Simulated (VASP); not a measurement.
# Nb2N (P-3m1) in VASP: equation of state

How stiff is Nb2N in PBE, and what volume does it want? The cell is scaled to several volumes.

All numbers are computed with VASP 6.6.1; they aren't measurements. Logs are shortened: lines on timing, memory, paths and dates and some standing lists are left out, and cuts for length are marked.

### 1 The structure

Symmetry: P-3m1, No. 164, trigonal system. The conventional cell has a = 3.157 Å, b = 3.157 Å, c = 4.857 Å, α = 90.00°, β = 90.00°, γ = 120.00°. Nb (site symmetry 3m) is surrounded by 3 N at 2.18 Å. Around N (site symmetry -3m) lie 6 Nb at 2.18 Å.

The cell comes from a database or a generator and needn't be the stable form of this composition.

### 2 Equation of state, PBE, 13.14 Å³/atom (volume scaled by 0.94)

The input, INCAR:

```
ALGO     = Normal         # electronic algorithm
EDIFF    = 1E-7           # SCF threshold, eV
ENCUT    = 520            # plane-wave cutoff, eV
GGA      = PE             # functional
ISIF     = 2              # what is computed and relaxed
ISMEAR   = -1             # smearing method
LASPH    = True           # aspherical terms in the spheres
LCHARG   = False          # write CHGCAR
LREAL    = False          # projectors in reciprocal space
LWAVE    = False          # write WAVECAR
NBANDS   = 22             # bands
NELM     = 60             # most SCF steps
PREC     = Accurate       # precision mode
SIGMA    = 0.05           # smearing width, eV
```

The input, KPOINTS:

```
k-points
0
Gamma
  10 10 6
```

The input, POSCAR:

```
Nb2N
1.0
    3.0929648304      0.0000000000      0.0000000000
   -1.5464824152      2.6785861161      0.0000000000
    0.0000000000      0.0000000000      4.7575489971
Nb N
2 1
Direct
    0.3333333333      0.6666666667      0.7475800000
    0.6666666667      0.3333333333      0.2524200000
    0.0000000000      0.0000000000      0.5000000000
```

Potentials or basis: VASP PAW PBE potentials, release 64 (Nb_sv, N).

The run is started by

```
$ cat potpaw_PBE.64/Nb_sv/POTCAR potpaw_PBE.64/N/POTCAR > POTCAR
$ mpirun -np 1 vasp_std > vasp.out
```

OUTCAR:

```text
EDIFF = 1E-7
   ENCUT = 520
   GGA = PE
   ISIF = 2
   ISMEAR = -1
   LASPH = True
   LREAL = False
   NELM = 60
   PREC = Accurate

 ion  position               nearest neighbor table
   1  0.333  0.667  0.748-   3 2.14   3 2.14   3 2.14   2 2.96   2 2.96   2 2.96   2 2.99   2 2.99
                             2 2.99
   2  0.667  0.333  0.252-   3 2.14   3 2.14   3 2.14   1 2.96   1 2.96   1 2.96   1 2.99   1 2.99
                             1 2.99
   3  0.000  0.000  0.500-   1 2.14   2 2.14   1 2.14   2 2.14   2 2.14   1 2.14

  LATTYP: Found a hexagonal cell.
 ALAT       =     3.0929648304
 C/A-ratio  =     1.5381839943

  Lattice vectors:

 A1 = (   3.0929648304,   0.0000000000,   0.0000000000)
 A2 = (  -1.5464824152,   2.6785861161,   0.0000000000)
 A3 = (   0.0000000000,   0.0000000000,   4.7575489971)

Analysis of symmetry for initial positions (statically):
=====================================================================
 Subroutine PRICEL returns:
 Original cell was already a primitive cell.

 Routine SETGRP: Setting up the symmetry group for a
 hexagonal supercell.

 Subroutine GETGRP returns: Found 12 space group operations
 (whereof 12 operations were pure point group operations)
 out of a pool of 24 trial point group operations.

The static configuration has the point symmetry D_3d.

Analysis of symmetry for dynamics (positions and initial velocities):
=====================================================================
 Subroutine PRICEL returns:
 Original cell was already a primitive cell.

 Routine SETGRP: Setting up the symmetry group for a
 hexagonal supercell.

 Subroutine GETGRP returns: Found 12 space group operations
 (whereof 12 operations were pure point group operations)
 out of a pool of 24 trial point group operations.

The dynamic configuration has the point symmetry D_3d.

 Subroutine INISYM returns: Found 12 space group operations
 (whereof 12 operations are pure point group operations),
 and found     1 'primitive' translations

----------------------------------------------------------------------------------------

                                     Primitive cell

  volume of cell :      39.4152

  direct lattice vectors                    reciprocal lattice vectors
     3.092964830  0.000000000  0.000000000     0.323314378  0.186665643  0.000000000
    -1.546482415  2.678586116  0.000000000     0.000000000  0.373331286  0.000000000
     0.000000000  0.000000000  4.757548997     0.000000000  0.000000000  0.210192265

  length of vectors
     3.092964830  3.092964830  4.757548997     0.373331286  0.373331286  0.210192265

  position of ions in fractional coordinates (direct lattice)
     0.333333333  0.666666667  0.747580000
     0.666666667  0.333333333  0.252420000
     0.000000000  0.000000000  0.500000000

  ion indices of the primitive-cell ions
   primitive index   ion index
                 1           1
                 2           2
                 3           3

----------------------------------------------------------------------------------------

 KPOINTS: k-points

Automatic generation of k-mesh.
 Grid dimensions read from file:
 generate k-points for:   10   10    6

 Generating k-lattice:

  Cartesian coordinates                     Fractional coordinates (reciprocal lattice)
     0.032331438  0.018666564  0.000000000     0.100000000  0.000000000  0.000000000
     0.000000000  0.037333129  0.000000000     0.000000000  0.100000000  0.000000000
     0.000000000  0.000000000  0.035032044     0.000000000  0.000000000  0.166666667

  Length of vectors
     0.037333129  0.037333129  0.035032044

  Shift w.r.t. Gamma in fractional coordinates (k-lattice)
     0.000000000  0.000000000  0.000000000

 Subroutine IBZKPT returns following result:
 ===========================================

 Found     72 irreducible k-points:

 Following reciprocal coordinates:
            Coordinates               Weight
  0.000000  0.000000  0.000000      1.000000
  0.100000  0.000000  0.000000      6.000000
  0.200000  0.000000  0.000000      6.000000
  0.300000  0.000000  0.000000      6.000000
  0.400000  0.000000  0.000000      6.000000
  0.500000  0.000000  0.000000      3.000000
[... 42 lines left out ...]
 -0.100000  0.300000  0.333333     12.000000
  0.300000  0.100000  0.333333     12.000000
 [... further k-points ...]
   k-points           NKPTS =     72   k-points in BZ     NKDIM =     72   number of bands    NBANDS=     22
   number of dos      NEDOS =    301   number of ions     NIONS =      3
   total plane-waves  NPLWV =  20736
   dimension x,y,z NGX =    24 NGY =   24 NGZ =   36
   dimension x,y,z NGXF=    48 NGYF=   48 NGZF=   72
   ions per type =               2   1
   NGX,Y,Z   is equivalent  to a cutoff of  12.90, 12.90, 12.58 a.u.
   NGXF,Y,Z  is equivalent  to a cutoff of  25.80, 25.80, 25.16 a.u.
 SYSTEM =  unknown system
   PREC   = accura    normal or accurate (medium, high low for compatibility)
   ISTART =      0    job   : 0-new  1-cont  2-samecut
   ICHARG =      2    charge: 1-file 2-atom 10-const
   ISPIN  =      1    spin polarized calculation?
   LNONCOLLINEAR =      F non collinear calculations
   LSORBIT =      F    spin-orbit coupling
   LASPH  =      T    aspherical Exc in radial PAW
   ENCUT  =  520.0 eV  38.22 Ry    6.18 a.u.   5.75  5.75  8.85*2*pi/ulx,y,z
   NELM   =     60;   NELMIN=  2; NELMDL= -5     # of ELM steps
   EDIFF  = 0.1E-06   stopping-criterion for ELM
   LREAL  =      F    real-space projection
   EDIFFG = 0.1E-05   stopping-criterion for IOM
   NSW    =      0    number of steps for IOM
   IBRION =     -1    ionic relax: 0-MD 1-quasi-New 2-CG
   NFREE  =      0    steps in history (QN), initial steepest desc. (CG)
   ISIF   =      2    stress and relaxation
   ISYM   =      2    0-nonsym 1-usesym 2-fastsym
   POTIM  = 0.5000    time-step for ionic-motion
   TEBEG  =    0.0;   TEEND  =   0.0 temperature during run
   PSTRESS=    0.0 pullay stress
   NELECT =      31.0000    total number of electrons
   NUPDOWN=      -1.0000    fix difference up-down
   EMIN   =  10.00;   EMAX   =-10.00  energy-range for DOS
   EFERMI =   0.00;   METHOD = LEGACY
   ISMEAR =    -1;   SIGMA  =   0.05  broadening in eV -4-tet -1-fermi 0-gaus
   EFERMI_NEDOS =   21; number of points for ismear=-14 and -15
   IALGO  =     38    algorithm
   IMIX   =      4    mixing-type and parameters
     AMIX     =   0.40;   BMIX     =  1.00
     AMIX_MAG =   1.60;   BMIX_MAG =  1.00
  volume/ion in A,a.u.               =      13.14        88.66
  Fermi-wavevector in a.u.,A,eV,Ry     =   1.511150  2.855659 31.069896  2.283573
  Thomas-Fermi vector in A             =   2.621245
   LORBIT       =      0    0 simple, 1 ext, 2 COOP (PROOUT), +10 PAW based schemes
   GGA     = PE    functional components
   LHFCALC =     F    Hartree Fock is set to
   AEXX    =    0.0000 exact exchange contribution
   IVDW    =     0    specifies the selected vdW correction
   LEPSILON=     F    determine dielectric tensor
   LRPA    =     F    only Hartree local field effects (RPA)
 non-spin polarized calculation
  energy-cutoff  :      520.00
  volume of cell :       39.42
 maximum number of plane-waves:      1085
 NGX is ok and might be reduce to    24
   NGX = 11   NGY = 11   NGZ = 17

 number of electron      31.0000001 magnetization

 Free energy of the ion-electron system (eV)
  ---------------------------------------------------
  ext. energy  EPLUGINS =         0.00000000
  ---------------------------------------------------
  free energy    TOTEN  =       -31.20419107 eV

  energy without entropy =      -31.19385198  energy(sigma->0) =      -31.19902152

 E-fermi :  12.5960     XC(G=0): -12.9390

 val. band max:       12.5386859665   @ k =   0.1000   0.0000   0.0000
 cond. band min:      12.5964405268   @ k =   0.3000   0.3000   0.5000
 fundamental gap:      0.0577545603
 Fermi energy:        12.5960110206

 k-point     1 :       0.0000    0.0000    0.0000
  band No.  band energies     occupation
      1     -42.8635      2.00000
      2     -42.6471      2.00000
      3     -19.5973      2.00000
      4     -18.6043      2.00000
      5     -18.6043      2.00000
      6     -18.4361      2.00000
[... 14 lines left out ...]
     21      13.8757      0.00000
     22      18.5628      0.00000

 k-point     2 :       0.1000    0.0000    0.0000
  band No.  band energies     occupation
      1     -42.8502      2.00000
      2     -42.6431      2.00000
      3     -19.5586      2.00000
      4     -18.6829      2.00000
      5     -18.6345      2.00000
      6     -18.5107      2.00000
[... 14 lines left out ...]
     21      14.6368      0.00000
     22      18.0964      0.00000

 k-point     3 :       0.2000    0.0000    0.0000
  band No.  band energies     occupation
      1     -42.8139      2.00000
      2     -42.6337      2.00000
      3     -19.4524      2.00000
      4     -18.8910      2.00000
      5     -18.7063      2.00000
      6     -18.6926      2.00000
[... 14 lines left out ...]
     21      16.2352      0.00000
     22      17.4923      0.00000

 k-point     4 :       0.3000    0.0000    0.0000
  band No.  band energies     occupation
      1     -42.7653      2.00000
      2     -42.6255      2.00000
      3     -19.3256      2.00000
      4     -19.1268      2.00000
      5     -18.8956      2.00000
      6     -18.7868      2.00000
[... 14 lines left out ...]
     21      16.9027      0.00000
     22      17.9702      0.00000

 k-point     5 :       0.4000    0.0000    0.0000
  band No.  band energies     occupation
      1     -42.7197      2.00000
      2     -42.6250      2.00000
      3     -19.3996      2.00000
      4     -19.1425      2.00000
      5     -19.0094      2.00000
      6     -18.8479      2.00000
[... 817 lines left out ...]
 k-point    38 :       0.1000    0.0000    0.3333
  band No.  band energies     occupation
      1     -42.8015      2.00000
      2     -42.6932      2.00000
      3     -19.2972      2.00000
      4     -18.6963      2.00000
      5     -18.6021      2.00000
      6     -18.5947      2.00000
[... 14 lines left out ...]
     21      15.1466      0.00000
     22      16.6796      0.00000

 k-point    39 :       0.0000    0.1000    0.3333
  band No.  band energies     occupation
      1     -42.8015      2.00000
      2     -42.6932      2.00000
      3     -19.3016      2.00000
      4     -18.6721      2.00000
      5     -18.6273      2.00000
      6     -18.5792      2.00000
[... 14 lines left out ...]
     21      15.6987      0.00000
     22      16.3505      0.00000

 k-point    40 :       0.2000    0.0000    0.3333
  band No.  band energies     occupation
      1     -42.7714      2.00000
      2     -42.6773      2.00000
      3     -19.2840      2.00000
      4     -18.9377      2.00000
      5     -18.7029      2.00000
      6     -18.6566      2.00000
[... 14 lines left out ...]
     21      16.0718      0.00000
     22      16.9600      0.00000

 [... further k-points ...]

------------------------ aborting loop because EDIFF is reached ----------------------------------------

  FORCE on cell =-STRESS in cart. coord.  units (eV):
  Direction    XX          YY          ZZ          XY          YZ          ZX
  --------------------------------------------------------------------------------------
  -------------------------------------------------------------------------------------
  Total        3.1559444      3.1559444      3.3122354      0.0000000     -0.0000000      0.0000000
  in kB      128.2850548    128.2850548    134.6380795      0.0000000     -0.0000000      0.0000000
  external PRESSURE =     130.4027297 kB  Pullay stress =       0.0000000 kB

 VOLUME and BASIS-vectors are now :
 -----------------------------------------------------------------------------
  energy-cutoff  :      520.00
  volume of cell :       39.42
      direct lattice vectors                 reciprocal lattice vectors
     3.092964830  0.000000000  0.000000000     0.323314378  0.186665643  0.000000000
    -1.546482415  2.678586116  0.000000000     0.000000000  0.373331286  0.000000000
     0.000000000  0.000000000  4.757548997     0.000000000  0.000000000  0.210192265

 POSITION                                       TOTAL-FORCE (eV/Angst)
 -----------------------------------------------------------------------------------
     -0.00000      1.78572      3.55665         0.000000     -0.000000      0.241298
      1.54648      0.89286      1.20090        -0.000000      0.000000     -0.241298
      0.00000      0.00000      2.37877         0.000000      0.000000      0.000000
 -----------------------------------------------------------------------------------
    total drift:                                0.000000     -0.000000      0.000000

  FREE ENERGIE OF THE ION-ELECTRON SYSTEM (eV)
  ---------------------------------------------------
  free  energy   TOTEN  =       -31.2041910652 eV

  energy  without entropy=      -31.1938519769  energy(sigma->0) =      -31.19902152
```

Run time: 44 s. Hardware: 1 thread of Intel Xeon 6975P-C (Granite Rapids), shared host; peak memory 0.18 GiB.

Results:

- Free energy: -31.2042 eV
- Pressure: 13.0 GPa
- Largest force: 0.241 eV/Å
- Band gap on the k mesh: none (metal or under the smearing width)

### 3 Equation of state, PBE, 13.42 Å³/atom (volume scaled by 0.96)

The input, INCAR:

```
  PREC = Accurate
  ENCUT = 520
  EDIFF = 1E-7
  ISMEAR = -1
  SIGMA = 0.05
  LREAL = False
  LASPH = True
  NELM = 80
  ALGO = Normal
  ISIF = 2
  LWAVE = False
  LCHARG = False
  GGA = PE
  NBANDS = 22
```

The input, KPOINTS:

```
regular mesh
0
Gamma
  10 10 6
```

The input, POSCAR:

```
Nb2N
1.0
    3.1147469906      0.0000000000      0.0000000000
   -1.5573734952      2.6974500202      0.0000000000
    0.0000000000      0.0000000000      4.7910539672
Nb N
2 1
Direct
    0.3333333333      0.6666666667      0.7475800000
    0.6666666667      0.3333333333      0.2524200000
    0.0000000000      0.0000000000      0.5000000000
```

Potentials or basis: VASP PAW PBE potentials, release 64 (Nb_sv, N).

The run is started by

```
$ cat potpaw_PBE.64/Nb_sv/POTCAR potpaw_PBE.64/N/POTCAR > POTCAR
$ mpirun -np 1 vasp_std > vasp.out
```

Run time: 29 s. Hardware: 1 thread of Intel Xeon 6975P-C (Granite Rapids), shared host; peak memory 0.18 GiB.

Results (log left out):

```
Free energy            : -31.2566 eV
Pressure               : 6.8 GPa
Largest force          : 0.066 eV/Å
Band gap on the k mesh : none (metal or under the smearing width)
```

### 4 Equation of state, PBE, 13.70 Å³/atom (volume scaled by 0.98)

The input, INCAR:

```
SYSTEM = Nb2N
PREC = Accurate ; ENCUT = 520
EDIFF = 1E-7 ; ISMEAR = -1
SIGMA = 0.05 ; LREAL = .False.
LASPH = .True. ; NELM = 80
ALGO = Normal ; ISIF = 2
LWAVE = .False. ; LCHARG = .False.
GGA = PE ; NBANDS = 22
```

The input, KPOINTS:

```
Automatic mesh
0
Gamma
  10 10 6
  0 0 0
```

The input, POSCAR:

```
Nb2N
1.0
    3.1362286831      0.0000000000      0.0000000000
   -1.5681143415      2.7160537116      0.0000000000
    0.0000000000      0.0000000000      4.8240967628
Nb N
2 1
Direct
    0.3333333333      0.6666666667      0.7475800000
    0.6666666667      0.3333333333      0.2524200000
    0.0000000000      0.0000000000      0.5000000000
```

The run is started by

```
$ cat potpaw_PBE.64/Nb_sv/POTCAR potpaw_PBE.64/N/POTCAR > POTCAR
$ mpirun -np 1 vasp_std > vasp.out
```

Run time: 31 s. Hardware: 1 thread of Intel Xeon 6975P-C (Granite Rapids), shared host; peak memory 0.18 GiB.

The run converged. Its results:

* Free energy: -31.2781 eV
* Pressure: 1.2 GPa
* Largest force: 0.095 eV/Å
* Band gap on the k mesh: none (metal or under the smearing width)

### 5 Equation of state, PBE, 14.26 Å³/atom (volume scaled by 1.02)

The input, INCAR:

```
PREC = Accurate ; ENCUT = 520
EDIFF = 1E-7 ; ISMEAR = -1
SIGMA = 0.05 ; LREAL = F
LASPH = T ; NELM = 60
ALGO = Normal ; ISIF = 2
LWAVE = F ; LCHARG = F
GGA = PE ; NBANDS = 22
```

The input, KPOINTS:

```
regular mesh
0
Gamma
  10 10 6
```

The input, POSCAR:

```
Nb2N
1.0
    3.1783307363      0.0000000000      0.0000000000
   -1.5891653681      2.7525151592      0.0000000000
    0.0000000000      0.0000000000      4.8888574672
Nb N
2 1
Direct
    0.3333333333      0.6666666667      0.7475800000
    0.6666666667      0.3333333333      0.2524200000
    0.0000000000      0.0000000000      0.5000000000
```

The run is started by

```
$ cat potpaw_PBE.64/Nb_sv/POTCAR potpaw_PBE.64/N/POTCAR > POTCAR
$ mpirun -np 1 vasp_std > vasp.out
```

It took 34 s on 1 thread of Intel Xeon 6975P-C (Granite Rapids), shared host; peak memory 0.18 GiB.

It converged, with:

```yaml
Free_energy: -31.2405 eV
Pressure: -8.3 GPa
Largest_force: 0.377 eV/Å
Band_gap_on_the_k_mesh: none (metal or under the smearing width)
```

### 6 Equation of state, PBE, 14.54 Å³/atom (volume scaled by 1.04)

The input, INCAR:

```
SYSTEM = Nb2N
PREC = Accurate ; ENCUT = 520
EDIFF = 1E-7 ; ISMEAR = -1
SIGMA = 0.05 ; LREAL = .False.
LASPH = .True. ; NELM = 80
ALGO = Normal ; ISIF = 2
LWAVE = .False. ; LCHARG = .False.
GGA = PE ; NBANDS = 22
```

The input, KPOINTS:

```
regular mesh
0
Gamma
  10 10 6
  0 0 0
```

The input, POSCAR:

```
Nb2N
1.0
    3.1989698259      0.0000000000      0.0000000000
   -1.5994849129      2.7703891351      0.0000000000
    0.0000000000      0.0000000000      4.9206041844
Nb N
2 1
Direct
    0.3333333333      0.6666666667      0.7475800000
    0.6666666667      0.3333333333      0.2524200000
    0.0000000000      0.0000000000      0.5000000000
```

Potentials or basis: VASP PAW PBE potentials, release 64 (Nb_sv, N).

The run is started by

```
$ cat potpaw_PBE.64/Nb_sv/POTCAR potpaw_PBE.64/N/POTCAR > POTCAR
$ mpirun -np 1 vasp_std > vasp.out
```

It took 41 s on 1 thread of Intel Xeon 6975P-C (Granite Rapids), shared host; peak memory 0.19 GiB.

It converged, with:

* Free energy: -31.1869 eV
* Pressure: -12.4 GPa
* Largest force: 0.501 eV/Å
* Band gap on the k mesh: none (metal or under the smearing width)

### 7 Equation of state, PBE, 14.82 Å³/atom (volume scaled by 1.06)

The input, INCAR:

```
PREC = Accurate ; ENCUT = 520
EDIFF = 1E-7 ; ISMEAR = -1
SIGMA = 0.05 ; LREAL = F
LASPH = T ; NELM = 100
ALGO = Normal ; ISIF = 2
LWAVE = F ; LCHARG = F
GGA = PE ; NBANDS = 22
```

The input, KPOINTS:

```
regular mesh
0
Gamma
  10 10 6
```

The input, POSCAR:

```
Nb2N
1.0
    3.2193459793      0.0000000000      0.0000000000
   -1.6096729896      2.7880354016      0.0000000000
    0.0000000000      0.0000000000      4.9519464574
Nb N
2 1
Direct
    0.3333333333      0.6666666667      0.7475800000
    0.6666666667      0.3333333333      0.2524200000
    0.0000000000      0.0000000000      0.5000000000
```

The run is started by

```
$ cat potpaw_PBE.64/Nb_sv/POTCAR potpaw_PBE.64/N/POTCAR > POTCAR
$ mpirun -np 1 vasp_std > vasp.out
```

Run time: 38 s. Hardware: 1 thread of Intel Xeon 6975P-C (Granite Rapids), shared host; peak memory 0.19 GiB.

It converged, with:

```yaml
Free_energy: -31.1132 eV
Pressure: -16.0 GPa
Largest_force: 0.615 eV/Å
Band_gap_on_the_k_mesh: none (metal or under the smearing width)
```

### 8 Equation of state, PBE

Potentials or basis: VASP PAW PBE potentials, release 64 (Nb_sv, N).

No new run: the results of the series are fitted here.

What came out:

| Property | Result |
| --- | --- |
| Equilibrium volume | 13.77 Å³/atom |
| Bulk modulus at fixed shape and positions | 254 GPa |
| Pressure derivative of the bulk modulus | 4.4 |

Energy against volume, from the lowest point:
```tsv
volume (Å³/atom)	energy (meV/atom)
13.138	24.63
13.418	7.15
13.697	0.00
13.977	2.11
14.257	12.53
14.536	30.41
14.816	54.96
```

Caveat: the cell was scaled at fixed shape and fractional positions, which overstates the stiffness of a crystal with free parameters, most of all of layers and chains.
